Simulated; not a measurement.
## NaAg3: what symmetry allows forces and stress to be

```
Na Ag
1.0
     4.46031    0.00132    0.01575
     0.00132    4.39665   -0.00132
     0.01575   -0.00132    4.46031
Na Ag
1 3
Direct
  0.01660 0.98953 0.98340
  0.00914 0.49286 0.51092
  0.48517 0.02475 0.51483
  0.48908 0.49286 0.99086
```

The calculation used DFT PBE, scalar-relativistic, plane waves, PAW.

Plane waves to 420 eV, a k mesh through Γ of 8×8×8 on the computed 4-atom cell and Gaussian smearing (0.10 eV); no spin polarisation.

This distorted cell has space group Cm, with 2 operations.

**Question.** Without a calculation: in which directions can each atom feel a force?

**Answer.** A force must be left unchanged by every operation that keeps its atom in place, so it lies in the space that those operations leave fixed. Atoms that the group maps onto each other feel forces of one size.
```
atom site symmetry operations at the site equivalent to atom allowed force (Cartesian)
 Na1              m                       2                   1  in the plane normal to (0.71, 0.00, 0.71)
 Ag2              1                       1                   2                              any direction
 Ag3              m                       2                   3  in the plane normal to (0.71, 0.00, 0.71)
 Ag4              1                       1                   2                              any direction
```

That leaves 7 independent force components of 12, tied by 2 conditions that the forces sum to zero, so 5 remain. A relaxation in this cell that keeps the symmetry moves the atoms in these directions alone.

**Question.** And the stress tensor?

**Answer.** It must be invariant under the point group, which leaves 4 independent components: xx = zz. Further linear relations between components hold in this frame.

**Question.** Do the computed values obey this?

**Answer.** Yes. Forces (eV/Å):
```
Na1 -0.288  0.023  0.288
Ag2 -0.095  0.056 -0.161
Ag3  0.222 -0.135 -0.222
Ag4  0.161  0.056  0.095
```

Stress (GPa, compression positive, xx yy zz yz xz xy): -4.51 -4.19 -4.51 0.19 -0.16 -0.19. The program imposes the same operations on density, forces and stress, so this confirms the analysis and is no independent test of the calculation.

Cost: 1 run of about 1.4 core-minutes, on Arm Neoverse N1 (shared hosts).